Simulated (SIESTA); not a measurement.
## Cd2TeSe under changes of volume

One of the cells (32.666 Å³/atom); the others are scaled copies at fixed shape and fractional positions:

```
Te Cd Se
1.0
     4.52965    0.00000    0.00000
     0.00000    4.52965    0.00000
     0.00000    0.00000    6.36833
Te Cd Se
1 2 1
Direct
  0.00000 0.00000 0.50000
  0.00000 0.50000 0.23232
  0.50000 0.00000 0.76768
  0.50000 0.50000 0.00000
```

The cell comes from a database or a generator and needn't be the stable form of this composition.

```yaml
Program: SIESTA 5.4.2
Functional: PBE
Potentials_or_basis: PseudoDojo 0.4 standard (PBE files)
Basis: DZP (energy shift 0.003 Ry; two zetas on semicore shells)
Grid_cutoff: 800 Ry
Energy_shift: 0.003 Ry
k_mesh: 6 × 6 × 4
Occupations: fermi-dirac, width 0.05 eV
Spin: no spin polarisation
```

```tsv
volume (Å³/atom)	energy over the lowest point (meV/atom)	pressure (GPa)	gap on the mesh (eV)	largest force (eV/Å)
30.104	32.81	4.3	0.83	0.051
30.744	18.16	3.1	0.77	0.055
31.385	8.02	2.0	0.72	0.060
32.666	0.00	0.1	0.60	0.088
33.306	?	?	?	?
33.947	5.01	-1.3	0.49	0.094
```

Problem. What does the run at 33.306 Å³/atom give?

Solution. Energy over the lowest point 1.07 meV/atom; pressure -0.6 GPa; gap on the mesh 0.55 eV; largest force 0.086 eV/Å.

Worked out: A Birch-Murnaghan fit of order 3 (a polynomial in V^(-2/3)) to the other rows has its minimum at 32.76 Å³/atom with B0 = V·E''(V) = 41 GPa and B' = 5.1 at fixed shape and positions, which overstates the stiffness. It gives 1.05 meV/atom at 33.306 Å³/atom, against the run's 1.07, and -dE/dV = -0.6 GPa, against -0.6. A straight line through the other rows of the gap, of slope -2.83 eV per unit of ln V (its deformation potential), gives 0.55 eV, against the run's 0.55.

Energies are extrapolated to zero smearing.

Caveats: spin-orbit coupling is left out, which moves the levels of the heavy elements; the basis of atomic orbitals isn't converged, which shifts pressures, moduli and gaps.

A mesh can miss the band edges.

Time and hardware: 6 timed runs behind this (PBE single point; inputs of 4 atoms) took 60 to 64 s of wall time each (median 63 s), on one thread of Intel Xeon 6975P-C (Granite Rapids). Launch command of the longest: `siesta Cd2TeSe.fdf > Cd2TeSe.out 2>&1`. The hosts were shared with other jobs, which can slow a run.
